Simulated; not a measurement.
# GaN (P6_3mc): a series of runs, part 2 of 2

### 3 Single point, PBE, 10.63 Å³/atom (volume scaled by 0.94)

Input file input.yaml:

```yaml
crystal:
  lattice:
    - [3.1150838257, 0.0, 0.0]
    - [-1.5575419129, 2.697741728, 0.0]
    - [0.0, 0.0, 5.0605418376]
  atoms:
    - { symbol: Ga, position: [0.6666666667, 0.3333333333, 0.5] }
    - { symbol: Ga, position: [0.3333333333, 0.6666666667, 0.0] }
    - { symbol: "N", position: [0.6666666667, 0.3333333333, 0.875] }
    - { symbol: "N", position: [0.3333333333, 0.6666666667, 0.375] }
hamiltonian:
  xc: pbe
  pseudopotentials: { kind: paw, partial_waves: polarizable }
kpoints:
  mp_grid: { grid: [10, 10, 5] }
scf:
  occupations: { method: fermi_dirac, width: 0.05 }
output:
  forces: true
  stress: true
  eigenvalues: true
  write_density: true
  write_potential: true
  elf: true
  volumetric_format: npy
```

Potentials or basis: built-in PAW polarizable.

On the command line:

```
> dft run input.yaml --threads 2 --pin off --max-ram 5120MiB --backend cpu --events-out ev --progress --plain --runs-dir out
```

What it wrote:

```text
Warning: RAYON_NUM_THREADS=2 ignored (pool sized by the plan → 2); use --threads N
Engine: dft, aarch64-unknown-linux-gnu
Pseudopotentials: kind: paw
Pseudopotential: Ga, paw, valence charge 13, recommended cutoff 420 eV (normal), Ga.paw
Pseudopotential: N, paw, valence charge 5, recommended cutoff 420 eV (normal), N.paw
Functional definition: PBE
  parameter kappa = 0.804
  parameter beta = 0.06672455060314922
  exchange = pbe_x(kappa = kappa, mu = beta*pi^2/3)
  correlation = pbe_c(beta = beta)
Crystal: 4 atoms, lattice volume = 42.527 Å³
Basis set: ecut = 420 eV, 833 PW (Γ), exchange–correlation on 48×48×72 points (8 copies of the dense FFT grid, shifted against one another)
Bands: 22, of which v1, the nominal top of the filled ones, is band 18 counted from 1 (17 counted from 0)
Symmetry: 12 space group operations
Space group: P63mc (ITA 186), of the structure as read, at distance tolerance 3.5e-5 Å
k-points: 42 of 500 (time reversal used)
Non-local potential: Ga, projectors of the file, l = 0: 2, l = 1: 2, l = 2: 3, l = 3: 1
Non-local potential: N, projectors of the file, l = 0: 2, l = 1: 2, l = 2: 1
PAW form: soft (Blöchl's): semilocal exchange-correlation on the pseudo side does not see the compensation charge
PAW one-centre angular grid: Ga, 590 points (default); XC on 64 Gauss nodes
PAW one-centre angular grid: N, 110 points (default); XC on 64 Gauss nodes
Initial density: superposition of atomic densities (neutral atoms: chi_scale 0, normalization atom), corrected by the library's trained network
Initial wavefunctions: pseudopotential atomic-orbital guess
Functional: x = pbe(κ = 0.804, μ = 0.2195149727645171), c = pbe(β = 0.06672455060314922)
Partial waves of N: polarizable
Partial waves of Ga: polarizable
SCF iter   1: F=—  HF=-8335.556814 eV  |F-HF|=—  |Δ(HF+E_count)|=         —  Δρ=8.96e-4  dr2=1.29e-4  ethr=1.77e-3  ⟨swp⟩=5.1  Hψ=3755  notcnv=0
preconditioner: auto → Resta (q_TF=auto, 2.654 Å⁻¹)  ε∞=5.0  [insulator: Δε(μ)=2.372 eV  Ē_g=17.093 eV  σ=0.050 eV  W_gap=1.00  n_scr=22 (ndim 8)  ℏωp=34.2 eV  f_vac=0.004  D(μ)=0.00/eV (n_scr^D=0)  ε∞_Penn≈5.0]
SCF iter   2: F=—  HF=-8335.557369 eV  |F-HF|=—  |Δ(HF+E_count)|=   5.55e-4  Δρ=4.58e-4  dr2=2.84e-5  ethr=3.59e-7  ⟨swp⟩=2.8  Hψ=2173  notcnv=0
SCF iter   3: F=—  HF=-8335.557474 eV  |F-HF|=—  |Δ(HF+E_count)|=   1.05e-4  Δρ=1.83e-4  dr2=6.58e-6  ethr=7.90e-8  ⟨swp⟩=2.0  Hψ=1665  notcnv=0
SCF iter   4: F=—  HF=-8335.557489 eV  |F-HF|=—  |Δ(HF+E_count)|=   1.50e-5  Δρ=5.93e-5  dr2=1.03e-6  ethr=1.83e-8  ⟨swp⟩=2.0  Hψ=1642  notcnv=0
SCF iter   5: F=—  HF=-8335.557491 eV  |F-HF|=—  |Δ(HF+E_count)|=   2.32e-6  Δρ=1.92e-5  dr2=1.21e-7  ethr=2.87e-9  ⟨swp⟩=2.0  Hψ=1547  notcnv=0
SCF iter   6: F=-8335.557492 eV  HF=-8335.557492 eV  |F-HF|=2.25e-8  |Δ(HF+E_count)|=   1.66e-7  Δρ=7.58e-6  dr2=2.69e-8  ethr=2.78e-10  ⟨swp⟩=8.4  Hψ=5984  notcnv=0
SCF 1 converged in 6 iterations: F = -8335.557492 eV  dr2 = 2.69e-8
SCF converged after 6 iterations
Free energy (F): -8335.557492 eV
Harris-Foulkes:  -8335.557492 eV  (|F-HF|=2.25e-8)
Internal energy: -8335.557492 eV  (E = F + TS)
E sigma→0 (E₀):  -8335.557492 eV
Fermi energy:    12.057584 eV
--- Per-component energies (eV) ---
  E_band       = 25.750180
  E_kinetic    = 500.835819
  E_local      = -3791.018879  (includes V_loc(G=0)·N_el)
  E_nonlocal   = 949.312478
  E_hartree    = 1755.767686
  E_xc         = -259.965175
  E_vxc        = -271.424696  (∫ρ·V_xc dr)
  E_paw        = -4240.313878  (= ΣΔE_a)
  E_vpaw       = -873.486924  (= ΣTr[D̂ρ^β])
  E_aug_tail   = -0.000087  (compensation charges beyond the density's cutoff)
  E_ewald      = -3250.175457
  E_smearing   = -0.000000  (= −TS)
  E_closure    = 0.000000  (closes the sum)
  Σ components = -8335.557492   (vs F -8335.557492, Δ=0.00e0)
--- Forces (eV/Å), atoms counted from 1 ---
  atom   1  Ga     0.00000000     0.00000000    -0.15502636
  atom   2  Ga    -0.00000000    -0.00000000    -0.15502636
  atom   3  N      0.00000000     0.00000000     0.15503051
  atom   4  N      0.00000000    -0.00000000     0.15503051
  max |Σ_I F_I| component: 8.32e-6 eV/Å
--- Stress (GPa, compression-positive) ---
       20.741172       0.000000       0.000000
        0.000000      20.741172      -0.000000
        0.000000       0.000000      23.507958
  P = ⅓ Tr σ = 21.6634 GPa (216.634 kbar)
--- Band table (eV; the first three rows and the last of 42) ---
  k-point 0: bands = ["-5.7877", "-4.6495", "-2.7470", "-2.7220", "-2.7220", "-2.6443", "-2.6443", "-2.4110", "-2.4110", "-2.2902", "-2.2902", "-1.0297", "3.2659", "9.6903", "9.6903", "10.7697", "10.8344", "10.8344", "13.2123", "15.5446", "20.4433", "21.1248"]
  k-point 1: bands = ["-5.6565", "-4.7157", "-2.7193", "-2.7193", "-2.7186", "-2.6561", "-2.6561", "-2.3951", "-2.3951", "-2.2978", "-2.2978", "-1.4854", "4.0860", "9.7221", "9.7949", "9.7949", "10.7206", "10.7206", "14.0512", "15.6180", "20.1695", "21.1660"]
  k-point 2: bands = ["-5.3187", "-4.9454", "-2.7069", "-2.7069", "-2.6826", "-2.6826", "-2.5782", "-2.3584", "-2.3584", "-2.3215", "-2.3215", "-2.1795", "5.8505", "7.8538", "10.0732", "10.0732", "10.4268", "10.4268", "15.1755", "15.6694", "19.7201", "19.9781"]
  k-point 41: bands = ["-4.4654", "-4.4414", "-2.6153", "-2.5899", "-2.5720", "-2.5066", "-2.4018", "-2.4003", "-2.3541", "-2.3424", "-0.6991", "-0.5620", "4.3275", "4.4739", "6.0766", "6.8757", "8.8810", "9.1949", "17.3660", "17.5483", "18.4929", "18.9349"]
```

rho_z.tsv:

```text
# z_ang	rho[e/angstrom^3]
# format = dft-planar-average/11
# lattice	3.115083826	0.000000000	0.000000000
# lattice	-1.557541913	2.697741728	0.000000000
# lattice	0.000000000	0.000000000	5.060541838
# sites	4
# site	31	1.557541913	0.899247243	2.530270919
# site	31	-0.000000000	1.798494485	0.000000000
# site	7	1.557541913	0.899247243	4.427974108
# site	7	-0.000000000	1.798494485	1.897703189
0.000000	2.292927e0
0.140571	1.862092e0
0.281141	1.120314e0
0.421712	5.775010e-1
0.562282	3.212875e-1
0.702853	2.226900e-1
[... 28 lines left out ...]
4.779401	1.493288e0
4.919971	2.053227e0
```

v_z.tsv:

```text
# z_ang	v_es[eV]	v_tot[eV]
# format = dft-planar-average/11
# xc	pbe
# density_cutoff_ev	1680
# datasets	Ga=:simpson_from_first_knot:soft	N=:simpson_from_first_knot:soft
# lattice	3.115083826	0.000000000	0.000000000
# lattice	-1.557541913	2.697741728	0.000000000
# lattice	0.000000000	0.000000000	5.060541838
# sites	4
# site	31	1.557541913	0.899247243	2.530270919
# site	31	-0.000000000	1.798494485	0.000000000
# site	7	1.557541913	0.899247243	4.427974108
# site	7	-0.000000000	1.798494485	1.897703189
0.000000	3.165040e0	-1.005940e1
0.140571	4.154249e0	-8.328539e0
0.281141	4.882508e0	-6.710803e0
0.421712	5.851682e0	-4.717239e0
0.562282	7.179807e0	-2.320570e0
0.702853	8.857159e0	1.577136e-1
[... 28 lines left out ...]
4.779401	1.564378e-1	-1.383107e1
4.919971	1.682034e0	-1.207522e1
```

Run time: 2.1 s. Hardware: 2 threads of Arm Neoverse V2, shared host; peak memory 0.39 GiB.

What came out:

```
Free energy            : -8335.5575 eV
Pressure               : 21.7 GPa
Largest force          : 0.155 eV/Å
Band gap on the k mesh : 2.38 eV, direct
```

Caveat: odd divisions of the mesh miss points on the zone boundary, where band edges often lie, so the gap on the mesh can be too wide; the pressure holds a Pulay correction of +0.6 GPa for the finite cutoff.

### 4 Single point, PBE, 10.86 Å³/atom (volume scaled by 0.96)

input.yaml: that of step 3 with these lines changed.

```diff
@@ -2,5 +2,5 @@
   lattice:
-    - [3.1150838257, 0.0, 0.0]
-    - [-1.5575419129, 2.697741728, 0.0]
-    - [0.0, 0.0, 5.0605418376]
+    - [3.1370217585, 0.0, 0.0]
+    - [-1.5685108793, 2.7167405351, 0.0]
+    - [0.0, 0.0, 5.0961806304]
   atoms:
@@ -21,5 +21 @@
   eigenvalues: true
-  write_density: true
-  write_potential: true
-  elf: true
-  volumetric_format: npy
```

On the command line:

```
> dft run input.yaml --threads 2 --pin off --max-ram 5120MiB --backend cpu --events-out ev --progress --plain --runs-dir out
```

It took 1.6 s on 2 threads of Arm Neoverse V2, shared host; peak memory 0.38 GiB.

The run converged. Its results:

```
Free energy            : -8335.6646 eV
Pressure               : 16.4 GPa
Largest force          : 0.149 eV/Å
Band gap on the k mesh : 2.24 eV, direct
```

Caveat: odd divisions of the mesh miss points on the zone boundary, where band edges often lie, so the gap on the mesh can be too wide; the pressure holds a Pulay correction of +0.5 GPa for the finite cutoff.

### 5 Single point, PBE, 11.08 Å³/atom (volume scaled by 0.98)

input.yaml: that of step 4 with these lines changed.

```diff
@@ -2,5 +2,5 @@
   lattice:
-    - [3.1370217585, 0.0, 0.0]
-    - [-1.5685108793, 2.7167405351, 0.0]
-    - [0.0, 0.0, 5.0961806304]
+    - [3.158657075, 0.0, 0.0]
+    - [-1.5793285375, 2.7354772688, 0.0]
+    - [0.0, 0.0, 5.1313278144]
   atoms:
```

On the command line:

```
> dft run input.yaml --threads 2 --pin off --max-ram 5120MiB --backend cpu --events-out ev --progress --plain --runs-dir out
```

Run time: 1.6 s. Hardware: 2 threads of Arm Neoverse V2, shared host; peak memory 0.38 GiB.

Results (log left out):

```
Free energy            : -8335.7433 eV
Pressure               : 11.6 GPa
Largest force          : 0.143 eV/Å
Band gap on the k mesh : 2.10 eV, direct
```

Caveat: odd divisions of the mesh miss points on the zone boundary, where band edges often lie, so the gap on the mesh can be too wide; the pressure holds a Pulay correction of +0.5 GPa for the finite cutoff.

### 6 Single point, PBE, 11.31 Å³/atom

input.yaml: that of step 5 with these lines changed.

```diff
@@ -2,5 +2,5 @@
   lattice:
-    - [3.158657075, 0.0, 0.0]
-    - [-1.5793285375, 2.7354772688, 0.0]
-    - [0.0, 0.0, 5.1313278144]
+    - [3.18, 0.0, 0.0]
+    - [-1.59, 2.753960784, 0.0]
+    - [0.0, 0.0, 5.166]
   atoms:
```

Potentials or basis: built-in PAW polarizable.

On the command line:

```
> dft run input.yaml --threads 2 --pin off --max-ram 5120MiB --backend cpu --events-out ev --progress --plain --runs-dir out
```

It took 1.6 s on 2 threads of Arm Neoverse V2, shared host; peak memory 0.38 GiB.

The run converged. Its results:

```yaml
Free_energy: -8335.7965 eV
Pressure: 7.3 GPa
Largest_force: 0.137 eV/Å
Band_gap_on_the_k_mesh: 1.96 eV, direct
```

Caveat: odd divisions of the mesh miss points on the zone boundary, where band edges often lie, so the gap on the mesh can be too wide; the pressure holds a Pulay correction of +0.5 GPa for the finite cutoff.

### 7 Single point, PBE, 11.54 Å³/atom (volume scaled by 1.02)

input.yaml: that of step 6 with these lines changed.

```diff
@@ -2,5 +2,5 @@
   lattice:
-    - [3.18, 0.0, 0.0]
-    - [-1.59, 2.753960784, 0.0]
-    - [0.0, 0.0, 5.166]
+    - [3.2010602164, 0.0, 0.0]
+    - [-1.6005301082, 2.7721994664, 0.0]
+    - [0.0, 0.0, 5.2002129176]
   atoms:
@@ -21 +21,5 @@
   eigenvalues: true
+  write_density: true
+  write_potential: true
+  elf: true
+  volumetric_format: npy
```

On the command line:

```
> dft run input.yaml --threads 2 --pin off --max-ram 5120MiB --backend cpu --events-out ev --progress --plain --runs-dir out
```

Wall time 2.2 s (2 threads of Arm Neoverse V2, shared host); peak memory 0.39 GiB.

Results (log left out):

| Item | Value |
| --- | --- |
| Free energy | -8335.8265 eV |
| Pressure | 3.4 GPa |
| Largest force | 0.131 eV/Å |
| Band gap on the k mesh | 1.83 eV, direct |

Caveat: odd divisions of the mesh miss points on the zone boundary, where band edges often lie, so the gap on the mesh can be too wide; the pressure holds a Pulay correction of +0.5 GPa for the finite cutoff.

### 8 Single point, PBE, 11.76 Å³/atom (volume scaled by 1.04)

input.yaml: that of step 7 with these lines changed.

```diff
@@ -2,5 +2,5 @@
   lattice:
-    - [3.2010602164, 0.0, 0.0]
-    - [-1.6005301082, 2.7721994664, 0.0]
-    - [0.0, 0.0, 5.2002129176]
+    - [3.2218469041, 0.0, 0.0]
+    - [-1.6109234521, 2.7902012661, 0.0]
+    - [0.0, 0.0, 5.2339814801]
   atoms:
@@ -21,5 +21 @@
   eigenvalues: true
-  write_density: true
-  write_potential: true
-  elf: true
-  volumetric_format: npy
```

On the command line:

```
> dft run input.yaml --threads 2 --pin off --max-ram 5120MiB --backend cpu --events-out ev --progress --plain --runs-dir out
```

Wall time 1.7 s (2 threads of Arm Neoverse V2, shared host); peak memory 0.38 GiB.

It converged, with:

- Free energy: -8335.8359 eV
- Pressure: -0.1 GPa
- Largest force: 0.126 eV/Å
- Band gap on the k mesh: 1.70 eV, direct

Caveat: odd divisions of the mesh miss points on the zone boundary, where band edges often lie, so the gap on the mesh can be too wide; the pressure holds a Pulay correction of +0.5 GPa for the finite cutoff.

### 9 Single point, PBE, 11.99 Å³/atom (volume scaled by 1.06)

input.yaml: that of step 8 with these lines changed.

```diff
@@ -2,5 +2,5 @@
   lattice:
-    - [3.2218469041, 0.0, 0.0]
-    - [-1.6109234521, 2.7902012661, 0.0]
-    - [0.0, 0.0, 5.2339814801]
+    - [3.2423687753, 0.0, 0.0]
+    - [-1.6211843877, 2.8079737278, 0.0]
+    - [0.0, 0.0, 5.2673198406]
   atoms:
```

Potentials or basis: built-in PAW polarizable.

On the command line:

```
> dft run input.yaml --threads 2 --pin off --max-ram 5120MiB --backend cpu --events-out ev --progress --plain --runs-dir out
```

Run time: 1.7 s. Hardware: 2 threads of Arm Neoverse V2, shared host; peak memory 0.38 GiB.

The run converged. Its results:

```yaml
Free_energy: -8335.8265 eV
Pressure: -3.2 GPa
Largest_force: 0.121 eV/Å
Band_gap_on_the_k_mesh: 1.58 eV, direct
```

Caveat: odd divisions of the mesh miss points on the zone boundary, where band edges often lie, so the gap on the mesh can be too wide; the pressure holds a Pulay correction of +0.5 GPa for the finite cutoff.

### 10 Equation of state, PBE

This step only gathers the single runs of the series.

What came out:

* Equilibrium volume: 11.76 Å³/atom
* Bulk modulus at fixed shape and positions: 172 GPa
* Pressure derivative of the bulk modulus: 4.4

Energy against volume, from the lowest point:
```
volume (Å³/atom)  energy (meV/atom)
          10.632              69.59
          10.858              42.81
          11.084              23.14
          11.310               9.84
          11.537               2.33
          11.763               0.00
          11.989               2.33
```

Caveat: the cell was scaled at fixed shape and fractional positions, which overstates the stiffness of a crystal with free parameters, most of all of layers and chains.

### 11 Against experiment

Step 2. Against the measured gap of GaN, 3.503 eV (direct; quoted in “Studying electronic properties in GaN without electrical contacts using γ-γ vs e−-γ Perturbed Angular Correlations”, 2019, pmc:6823545), the calculated 1.96 eV is off by -1.55 eV. Spin-orbit coupling on Ga is left out. The value is that of BPBE, without temperature or zero-point motion.
